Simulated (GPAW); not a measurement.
Runs of GPAW 26.7.0 on CsSnI3. Symmetry: Pm-3m, No. 221, cubic system. Conventional cell: a = 6.206 Å, b = 6.206 Å, c = 6.206 Å, α = 90.00°, β = 90.00°, γ = 90.00°. Around Cs (site symmetry m-3m) lie 12 I at 4.39 Å. Around I (site symmetry 4/mmm) lie 2 Sn at 3.10 Å. Sn (site symmetry m-3m) has 6 I at 3.10 Å as nearest neighbours. 

```csv
level,gap on the mesh (eV),pressure (GPa),relaxed volume (Å³/atom)
PBEsol,1.68,0.0,(b)
PBEsol+D4,1.66,0.0,44.62
PBEsol+D3(BJ),1.64,0.0,(a)
PBEsol+D3,1.66,0.0,44.80
PBEsol+D3(BJ)+ATM,1.64,0.0,43.88
```

Alike in all rows: task relaxation of cell and atoms; potentials or basis PAW data sets generated in the run's folder for this functional, pw; no spin polarisation; cell relaxed; k mesh 5 × 5 × 5; cutoff (eV) 600; smearing fermi-dirac 0.05 eV.

Task: Estimate the missing entries.

Result: (a) 43.72; (b) 45.72.

Caveats: the real-space grid changes only in steps as the cell moves; spin-orbit coupling is left out, which moves the levels of the heavy elements; an odd mesh through Γ misses points on the zone boundary, where band edges often lie.

A k mesh can miss the band edges, and the runs leave out spin-orbit coupling on Cs, I, Sn.

Time and hardware: 5 timed runs behind this (inputs of 5 atoms) needed 4.5 to 6.5 min of wall time each (median 6 min), on one thread of Intel Xeon at 2.5 GHz (Skylake/Cascade Lake). For example: PBEsol cell relaxation, 4.5 min; PBEsol+D3(BJ) cell relaxation, 6.5 min. The times give a sense of scale, and aren't a controlled comparison. The hosts were shared, so the times are rough.
